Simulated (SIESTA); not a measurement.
**GeS under changes of volume**

One of the cells (20.648 Å³/atom); the others are scaled copies at fixed shape and fractional positions:

```
Ge S
1.0
     1.93412   -5.52900    0.00000
     1.93412    5.52900    0.00000
     0.00000    0.00000    3.86175
Ge S
2 2
Cartesian
  1.9341 3.9997 0.9654
  1.9341 -3.9997 2.8963
  1.9341 1.6487 0.9654
  1.9341 -1.6487 2.8963
```

Measurements of this composition are mostly on another form, of space group No. 62.

```yaml
Program: SIESTA 5.4.2
Functional: PBEsol
Potentials_or_basis: PseudoDojo 0.4 standard (PBEsol files)
Basis: DZP (energy shift 0.003 Ry; two zetas on semicore shells)
Grid_cutoff: 800 Ry
Energy_shift: 0.003 Ry
k_mesh: 7 × 7 × 7
Occupations: fermi-dirac, width 0.05 eV
Spin: no spin polarisation
```

| volume (Å³/atom) | energy over the lowest point (meV/atom) | pressure (GPa) | gap on the mesh (eV) | largest force (eV/Å) |
| --- | --- | --- | --- | --- |
| 19.409 | 14.39 | 4.2 | 0.44 | 0.991 |
| 19.822 | 5.76 | 2.5 | 0.52 | 0.810 |
| 20.235 | ? | ? | ? | ? |
| 20.648 | 0.00 | -0.3 | 0.67 | 0.496 |
| 21.061 | 2.38 | -1.5 | 0.74 | 0.367 |
| 21.474 | 7.68 | -2.6 | 0.81 | 0.247 |
| 21.887 | 15.69 | -3.6 | 0.87 | 0.134 |

What does the run at 20.235 Å³/atom give?

Energy over the lowest point 1.09 meV/atom; pressure 1.1 GPa; gap on the mesh 0.60 eV; largest force 0.646 eV/Å.

Worked out: A Birch-Murnaghan fit of order 3 (a polynomial in V^(-2/3)) to the other rows has its minimum at 20.56 Å³/atom with B0 = V·E''(V) = 65 GPa and B' = 3.8 at fixed shape and positions, which overstates the stiffness. It gives 1.07 meV/atom at 20.235 Å³/atom, against the run's 1.09, and -dE/dV = 1.1 GPa, against 1.1. A straight line through the other rows of the gap, of slope 3.6 eV per unit of ln V, gives 0.59 eV, against the run's 0.60.

Energies are extrapolated to zero smearing.

Caveats: an odd mesh through Γ misses points on the zone boundary, where band edges often lie; the basis of atomic orbitals isn't converged, which shifts pressures, moduli and gaps. Spin-orbit coupling on Ge is left out.

Cost: 7 timed runs behind this (PBEsol single point; inputs of 4 atoms) took 2.6 to 2.9 min of wall time each (median 2.7 min), on one thread of Arm Neoverse V2. Launch command of the longest: `siesta < GeS.fdf > GeS.out 2>&1`. The hosts were shared, so the times are rough.
